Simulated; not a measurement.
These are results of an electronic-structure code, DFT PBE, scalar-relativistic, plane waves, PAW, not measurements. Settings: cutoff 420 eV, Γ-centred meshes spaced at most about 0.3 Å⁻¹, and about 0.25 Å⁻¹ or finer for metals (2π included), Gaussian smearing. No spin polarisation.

Temperature and zero-point effects are left out.

Problem. Order these relaxed structures of CsBi by energy, lowest first, with the energy over the lowest of them.
A. Space group Cmcm (No. 63), orthorhombic, a = 6.118 Å, b = 13.966 Å, c = 5.036 Å. Cs has 7 Bi at 4.09–4.18 Å, 2 Cs at 4.57 Å and 6 Cs at 5.04–5.07 Å; around Bi lie 2 Bi at 3.08 Å and 7 Cs at 4.09–4.18 Å.
B. Space group P-6m2 (No. 187), hexagonal, a = 3.875 Å, c = 6.540 Å. Around Cs lie 6 Cs at 3.87 Å and 6 Bi at 3.96 Å; Bi is surrounded by 6 Bi at 3.87 Å and 6 Cs at 3.96 Å.
C. Space group Pm-3m (No. 221), cubic, a = 4.571 Å. Around Cs lie 8 Bi at 3.96 Å and 6 Cs at 4.57 Å; Bi is surrounded by 8 Cs at 3.96 Å and 6 Bi at 4.57 Å.

Solution. A (0 meV/atom), B (325 meV/atom), C (431 meV/atom). Forms: A CrB type, Cmcm; B P-6m2; C caesium chloride type, Pm-3m. Counting all near atoms (those within 1.25 times the shortest distance at each site; a plus sign parts nearer from farther groups): A has Cs 9+6, Bi 2; B has Cs 12, Bi 12; C has Cs 8+6, Bi 8+6. All come from invented guesses. The lowest form computed isn't among them: it has space group P2_1/c (No. 14), 53.1 Å³/atom, is reached from a Materials Project cell and lies 8 meV/atom below the best shown.

These runs have no spin–orbit coupling, which can matter for Bi. Cells relaxed within their symmetry can be saddle points. Some structure types and database cells were kept out of the candidates from the start, so a known form may be missing.
